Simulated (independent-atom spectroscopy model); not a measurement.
Electron backscattering and penetration of AlSbO₄

Material: AlSbO₄, density 5.79 g/cm³ (from a DFT-relaxed cell). Monte Carlo simulation with 6000 electron tracks, free-atom Dirac elastic cross sections and the Joy-Luo stopping power; no straggling, secondaries or channelling.

Beam tilt 0° from the normal.

| beam (keV) | backscatter coefficient | mean exit energy / beam energy | depth holding 99 % of tracks (nm) | median deposition depth (nm) | radius holding 90 % of exits (nm) |
| --- | --- | --- | --- | --- | --- |
| 3 | 0.26 | 0.69 | 77 | 25 | 38 |
| 15 | 0.27 | 0.67 | 970 | 310 | 560 |
| 25 | 0.29 | 0.69 | 2300 | 730 | 1300 |

Run: 1.3 s of CPU time on 1 thread of Intel(R) Xeon(R) Processor @ 2.60GHz (shared host), peak memory 0.87 GiB.
